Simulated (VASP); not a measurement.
Write the native input for VASP 6.6.1 that does the following.

- Task: single point
- Functional: PBEsol
- Potentials or basis: VASP PAW PBE potentials, release 64 (Ag, S, I)
- Cutoff: 520 eV
- k mesh: 6 × 6 × 6
- Occupations: gaussian, width 0.05 eV
- Spin: no spin polarisation
- Dipole correction: no
- Further INCAR settings: ALGO = Normal; EDIFF = 1e-07; NBANDS = 31

The structure of Ag3SI lies in POSCAR:

```
Ag3SI
1.0
    4.8900000000      0.0000000000      0.0000000000
    0.0000000000      4.8900000000      0.0000000000
    0.0000000000      0.0000000000      4.8900000000
Ag S I
3 1 1
Direct
    0.5000000000      0.5000000000      0.0000000000
    0.0000000000      0.5000000000      0.5000000000
    0.5000000000      0.0000000000      0.5000000000
    0.5000000000      0.5000000000      0.5000000000
    0.0000000000      0.0000000000      0.0000000000
```

The input as run:

INCAR

```
PREC = Accurate ; ENCUT = 520
EDIFF = 1E-7 ; ISMEAR = 0
SIGMA = 0.05 ; LREAL = F
LASPH = T ; NELM = 100
ALGO = Normal ; ISIF = 2
LWAVE = F ; LCHARG = F
GGA = PS ; NBANDS = 31
```

KPOINTS

```
Automatic mesh
0
Gamma
  6 6 6
```

Potentials or basis: VASP PAW PBE potentials, release 64 (Ag, S, I).

Launch:

```bash
$ cat potpaw_PBE.64/Ag/POTCAR potpaw_PBE.64/S/POTCAR potpaw_PBE.64/I/POTCAR > POTCAR
$ mpirun -np 1 vasp_std > vasp.out
```

Results of the run:

- Pressure: -0.8 GPa
- Band gap on the k mesh: 0.68 eV, indirect (least direct gap 0.91 eV)

Caveat: the PAW data sets were made with another functional, which shifts forces and pressure a little; spin-orbit coupling is left out, which moves the levels of the heavy elements.

It took 56 s on 1 thread of Intel(R) Xeon(R) Platinum 8488C (Sapphire Rapids) (shared host), peak memory 0.24 GiB.
